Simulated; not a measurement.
# NiS: magnetic order and moments

The task here is to estimate one member of a computed series from the others.

Program: an electronic-structure code. Level of theory: DFT PBE, scalar-relativistic, plane waves, PAW. These are calculated values, not measurements.

## The system as given

It takes space group P6_3/mmc (No. 194, hexagonal). The conventional cell has a = 3.425 Å, b = 3.425 Å, c = 5.340 Å, α = 90.00°, β = 90.00°, γ = 120.00°. Ni (site symmetry -3m) is surrounded by 6 S at 2.39 Å and 2 Ni at 2.67 Å. Around S (site symmetry -6m2) lie 6 Ni at 2.39 Å.

Coordinates:

```xyz
4
Lattice="3.4250 0.0000 0.0000 -1.7125 2.9661 0.0000 0.0000 0.0000 5.3400" Properties=species:S:1:pos:R:3 pbc="T T T"
Ni    0.0000    0.0000    0.0000
Ni    0.0000    0.0000    2.6700
S     0.0000    1.9774    1.3350
S     1.7125    0.9887    4.0050
```

The structure comes from the Crystallography Open Database; it is used as listed.

Set-up of the first run:

The input, input.yaml:

```yaml
crystal:
  lattice:
    - [3.4250012956, 0.0, 0.0]
    - [-1.7125006478, 2.96613813, 0.0]
    - [0.0, 0.0, 5.34]
  atoms:
    - { symbol: Ni, position: [0.0, 0.0, 0.0], spin: 2.0 }
    - { symbol: Ni, position: [0.0, 0.0, 0.5], spin: 2.0 }
    - { symbol: S, position: [0.3333333333, 0.6666666667, 0.25] }
    - { symbol: S, position: [0.6666666667, 0.3333333333, 0.75] }
basis:
  ecutwfc: 420
kpoints:
  mp_grid: { grid: [6, 6, 4] }
hamiltonian:
  xc: pbe
scf:
  occupations: { method: gaussian, width: 0.1 }
output:
  forces: true
  stress: true
  eigenvalues: true
  populations: true
magnetization:
  spin_polarized: true
```

On the command line:

```sh
$ dft run input.yaml --threads 1 --pin off --max-ram 2560MiB --backend cpu --events-out ev --progress --plain --runs-dir out
```

Among the steps run: Probe: one point at the start; The base run, for reference; Magnetic start: no spin polarisation; Start: ferromagnetic; Magnetic start: large parallel starting moments; Magnetic start: antiferromagnetic in the cell, signs +-; Magnetic start: antiferromagnetic, doubled cell, propagation vector (0, 0, 1/2); Start: antiferromagnetic, doubled cell, propagation vector (0, 1/2, 0); Magnetic start: ferromagnetic, doubled cell; Start: antiferromagnetic, doubled cell, propagation vector (0, 1/2, 1/2); Start: small parallel starting moments.

One table of the session follows, with a row left open; its other results are not shown here.

It belongs to the step «Which state is lowest». 

| start | pressure (GPa) |
| --- | --- |
| antiferromagnetic in the cell, signs +- | -1.6 |
| no spin | -1.8 |
| ferromagnetic | -1.8 |
| large parallel starting moments | -1.8 |
| antiferromagnetic, doubled cell, propagation vector (0, 0, 1/2) | -1.8 |
| antiferromagnetic, doubled cell, propagation vector (0, 1/2, 0) | -1.8 |
| antiferromagnetic, doubled cell, propagation vector (0, 1/2, 1/2) | ? |
| small parallel starting moments | -1.8 |

Estimate the missing values for antiferromagnetic, doubled cell, propagation vector (0, 1/2, 1/2).

The run gave: pressure (GPa): -1.7. In the column «pressure (GPa)» it lies between small parallel starting moments (-1.8) and antiferromagnetic in the cell, signs +- (-1.6).

To keep in mind: Where the doubled cell's mesh is not equivalent to the base mesh, its energy counts from a parallel run in the same cell. Warnings in the runs' records: seeded moment not kept.

Run times: 11 of the runs behind this (PBE single point; inputs of 4 to 8 atoms) needed 3.3 s to 6 min of wall time each (median 22 s), on one thread of Intel Xeon Platinum 8581C (Emerald Rapids). The hosts were shared with other jobs. The program was a development build.
